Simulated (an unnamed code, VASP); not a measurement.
H4NF in VASP and in the unnamed code

```
H N F
1.0
     4.43600    0.00000    0.00000
    -2.21800    3.84169    0.00000
     0.00000    0.00000    7.15800
H N F
8 2 2
Cartesian
  0.0000 2.5611 1.6270
  2.2180 1.2806 5.2060
  0.8582 2.0656 3.0285
  3.0762 1.7760 6.6075
  0.0000 3.5521 3.0285
  1.3598 1.7760 6.6075
  -0.8582 2.0656 3.0285
  2.2180 0.2896 6.6075
  0.0000 2.5611 2.6794
  2.2180 1.2806 6.2584
  0.0000 2.5611 -0.0171
  2.2180 1.2806 3.5619
```

Alike in both runs: functional PBE; k mesh 5 × 5 × 3; occupations fermi-dirac, width 0.02 eV; no spin polarisation.

The unnamed code relaxed the structure, and its values are those at the end. VASP's run is a single point on that final structure, the one shown.

|  | VASP | unnamed code |
| --- | --- | --- |
| version | VASP 6.6.1 | unnamed code |
| potentials or method | VASP PAW PBE potentials, release 64 (H, N, F) | plane-wave PAW, scalar-relativistic |
| plane-wave cutoff (eV) | 520 | 420 |
| valence electrons in the cell | 32 | 32 |

|  | VASP | unnamed code | unnamed code less VASP |
| --- | --- | --- | --- |
| gap on the k mesh at the Fermi level (eV) | 6.01 | 6.01 | +0.003 |
| pressure (GPa) | 0.3 | 0.6 | +0.26 |
| rms of the force components (eV/Å) | 0.007 | 0.006 | -0.0013 |

The unnamed code warned: «stress_scf_threshold_loose».

Caveats: an odd mesh through Γ misses points on the zone boundary, where band edges often lie.

Cost of the runs:

|  | VASP | unnamed code |
| --- | --- | --- |
| wall time | not given | 13 s |
| run on | 1 core | 1 thread |
| processor | AMD EPYC 7R43 (Zen 3) | Intel Xeon Platinum 8488C (Sapphire Rapids) |
| launch command | `mpirun -np 1 vasp_std > vasp.out` | `dft run input.yaml --threads 1 --pin off --max-ram 2560MiB --backend cpu --events-out ev --progress --plain --runs-dir out` |

Each run was timed once on a shared host, so it is rough. The unnamed code's time covers its whole relaxation, of 4 steps. The unnamed code was a development build.
